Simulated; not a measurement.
Sn2Ir:

```
Ir Sn
1.0
     0.00000    3.16900    3.16900
     3.16900    0.00000    3.16900
     3.16900    3.16900    0.00000
Ir Sn
1 2
Direct
  0.00000 0.00000 0.00000
  0.75000 0.75000 0.75000
  0.25000 0.25000 0.25000
```

* Program: an electronic-structure code
* Task: relaxation of cell and atoms
* Functional: RPBE
* Dispersion: D3(BJ)
* Potentials or basis: built-in PAW
* Cutoff: 420 eV (not typed: the program's choice for these potentials)
* k mesh: 7 × 7 × 7
* Occupations: fermi-dirac, width 0.05 eV
* Spin: no spin polarisation

At the start: volume 21.22 Å³/atom.

Problem. Where does the relaxation end?

Solution. It ends after 5 steps and the volume is 19.05 Å³/atom (-10.2 %); space group Fm-3m (No. 225, to 0.05 Å).

Step by step:
```tsv
step	energy change (eV)	largest force (eV/Å)	volume (Å³)
1	0.0000	0.0000	63.65
2	-0.3054	0.0000	54.79
3	-0.3645	0.0000	57.66
4	-0.3674	0.0000	57.16
5	-0.3628	0.0000	57.16
```

Final structure:
```
CELL_PARAMETERS angstrom
0.00000 3.05746 3.05746
3.05746 0.00000 3.05746
3.05746 3.05746 0.00000
ATOMIC_POSITIONS crystal
Ir 0.00000 0.00000 0.00000
Sn 0.75000 0.75000 0.75000
Sn 0.25000 0.25000 0.25000
```

Caveat: the plane-wave basis is chosen anew once the cell has moved, so the energies of steps on either side of that aren't comparable; the volume moved by -10 % from the deposited cell, more than functionals usually miss; pairwise dispersion overbinds metals, which lowers pressure and volume; the PAW data sets come from PBE, with cores solved anew for the run's functional, which leaves a small shift of forces and pressure.

Timing: a run of the RPBE+D3(BJ) cell relaxation behind this (3 atoms in its input) took 7.3 s of wall time on one thread of Intel Xeon at 2.3 GHz, with a peak memory of 0.38 GiB. Command: `dft run input.yaml --threads 1 --pin off --max-ram 3584MiB --backend cpu --events-out ev --progress --plain --runs-dir out`. The host was shared, so the time is rough. The program was a development build.
